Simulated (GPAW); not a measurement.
Runs of GPAW 26.7.0 on FePbO3. The structure is cubic, space group Pm-3m (No. 221). The conventional cell has a = 3.948 Å, b = 3.948 Å, c = 3.948 Å, α = 90.00°, β = 90.00°, γ = 90.00°. Pb (site symmetry m-3m) has 12 O at 2.79 Å as nearest neighbours. Around Fe (site symmetry m-3m) lie 6 O at 1.97 Å. O (site symmetry 4/mmm) is surrounded by 2 Fe at 1.97 Å. Measurements of this composition are mostly on another form, of space group No. 63.

| task | level | potentials or basis | U | cutoff (eV) | maxiter | band path | band points | convergence | pressure (GPa) | moment (μB) |
| --- | --- | --- | --- | --- | --- | --- | --- | --- | --- | --- |
| band structure | PBEsol+U | PAW data sets generated in the run's folder for this functional, pw | Fe d U = 4 eV | 800 | 150 | GXMGRX,MR | 100 | - | -6.7 | 4.27 |
| band structure | PBEsol | PAW data sets generated in the run's folder for this functional, pw | - | 800 | 150 | GXMGRX,MR | 60 | - | -11.8 | 3.84 |
| band structure | PBEsol+U | PAW data sets generated in the run's folder for this functional, pw | Fe d U = 1 eV | 800 | 150 | GXMGRX,MR | 100 | - | (a) | (c) |
| band structure | LDA | the program's PAW data sets (release 1.2.1) made for this functional, pw | - | 800 | 150 | GXMGRX,MR | 60 | - | (b) | 3.71 |
| single point | LDA | the program's PAW data sets (release 1.2.1) made for this functional, pw | - | 600 | 120 | - | - | default | -22.8 | 3.71 |
| band structure | PBEsol | PAW data sets generated in the run's folder for this functional, pw | - | 800 | 150 | GXMGRX,MR | 100 | - | -11.8 | 3.84 |
| band structure | PBEsol+U | PAW data sets generated in the run's folder for this functional, pw | Fe d U = 2 eV | 800 | 150 | GXMGRX,MR | 100 | - | -9.3 | 4.07 |
| band structure | PBEsol+U | PAW data sets generated in the run's folder for this functional, pw | Fe d U = 6 eV | 800 | 150 | GXMGRX,MR | 100 | - | -4.4 | 4.38 |

Alike in all rows: spin collinear, ferromagnetic start; cell as given; k mesh 6 × 6 × 6; smearing fermi-dirac 0.05 eV.

**Question.** Fill in the values left out.

**Answer.** (a) -10.2; (b) -18.3; (c) 4.04.

Caveats: a cell with one magnetic atom can't hold antiferromagnetic order, which such compounds often take; the cutoff is short for stress and forces, so pressures can be off by a GPa or more (some runs); so large a pressure means that the cell lies far from this level's equilibrium, or that cutoff or potentials fall short (some runs).

Not every run made on this cell is shown here.

Wall-clock times with 5 atoms in the input: LDA single point, 81 s; LDA band structure, 3.2 min; PBEsol band structure (2 runs), 3.2 to 7.9 min each; PBEsol+U band structure (4 runs), 7.5 to 7.8 min each. They ran on one thread of Arm Neoverse V1 or Intel Xeon 6975P-C (Granite Rapids). This isn't a like-for-like benchmark. The hosts were shared with other jobs, which can slow a run.
